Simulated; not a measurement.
TaRu, 2 atoms in the cell. It takes space group P4/mmm (No. 123, tetragonal). The conventional cell has a = 3.053 Å, b = 3.053 Å, c = 3.389 Å, α = 90.00°, β = 90.00°, γ = 90.00°. Ta (site symmetry 4/mmm) has 8 Ru at 2.74 Å and 4 Ta at 3.05 Å as nearest neighbours. Ru (site symmetry 4/mmm) is surrounded by 8 Ta at 2.74 Å and 4 Ru at 3.05 Å. 

```yaml
Program: an electronic-structure code
Task: single point
Functional: PBEsol
Potentials_or_basis: all-electron LAPW, scalar-relativistic
Cutoff: 274 eV (chosen from the basis error)
Basis_error_allowed: 0.001 eV/atom
k_mesh: 9 × 9 × 8
Occupations: fermi-dirac, width 0.05 eV
Spin: no spin polarisation
```

Potentials or basis: all-electron LAPW, scalar-relativistic.

Launch:

```console
$ dft run input.yaml --threads 1 --pin off --max-ram 3072MiB --backend cpu --events-out ev --progress --plain --runs-dir out
```

Hardware: 1 thread of Arm Neoverse V2, on a shared host.

How long does it take, and how much memory?

Run time: 39 s on 1 thread of Arm Neoverse V2, with other jobs on the host, peak memory 0.47 GiB. Counts: scf iterations 12, plane waves 329, k points 75, bands 42.
